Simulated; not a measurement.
## Notes on Na2Ca2C3O9

```yaml
crystal:
  lattice:
    - [-5.01666, 0.00000, 0.00000]
    - [0.00000, -5.58371, 3.59556]
    - [0.00000, 5.58371, 3.59556]
  atoms:
    - { symbol: O, position: [0.50000, 0.87900, 0.27520] }
    - { symbol: O, position: [0.50000, 0.27520, 0.87900] }
    - { symbol: O, position: [0.27470, 0.87226, 0.56374] }
    - { symbol: O, position: [0.72530, 0.56374, 0.87226] }
    - { symbol: O, position: [0.72530, 0.87226, 0.56374] }
    - { symbol: O, position: [0.27470, 0.56374, 0.87226] }
    - { symbol: C, position: [0.50000, 0.87680, 0.46720] }
    - { symbol: C, position: [0.50000, 0.46720, 0.87680] }
    - { symbol: O, position: [0.00000, 0.04370, 0.04370] }
    - { symbol: O, position: [0.00000, 0.21160, 0.41420] }
    - { symbol: O, position: [0.00000, 0.41420, 0.21160] }
    - { symbol: C, position: [0.00000, 0.22730, 0.22730] }
    - { symbol: Ca, position: [0.00000, 0.21475, 0.78111] }
    - { symbol: Ca, position: [0.00000, 0.78111, 0.21475] }
    - { symbol: Na, position: [0.50000, 0.92930, 0.92930] }
    - { symbol: Na, position: [0.00000, 0.61540, 0.61540] }
```

Single point with r2SCAN, no spin polarisation. Cutoff 500 eV, PAW datasets, 5×4×4 Γ-centred k mesh, fermi-dirac filling (width 0.1 eV).

(1) Is the cell too large or too small?

(2) Metal or insulator? Give the gap.

(3) What is the formation energy?

(4) Which atom feels the largest force, and which way?

Origin: a database entry at a rescaled volume. Caveats: an odd or shifted mesh can miss the band edges, so this level's true gap may be smaller.

## Answers

(1) The pressure is -4.4 GPa (compression positive), so with the atoms held at these fractions the cell would first shrink. The principal stresses -4.9, -4.6, -3.6 GPa differ, so its shape would change too.

(2) The gap on the k mesh is 5.30 eV; the mesh may miss the band edges, so the true gap of this level can be smaller.

(3) -2.23 eV an atom against the elements' usual phases (free molecules for gases, crystals otherwise, with no correction for O₂ or N₂), so it is bound against them; other compounds may still compete. Relaxing would lower it.

(4) The largest is on O5 (and as large on other atoms): 0.73 eV/Å, components (0.53, -0.44, -0.22). It makes 13° with the line to a nearest neighbour, C7 at 1.31 Å, pointing towards it.

Run time: the run behind this (16 atoms in its input) took 77 s of wall time on one thread (processor not recorded). The program was a development build.
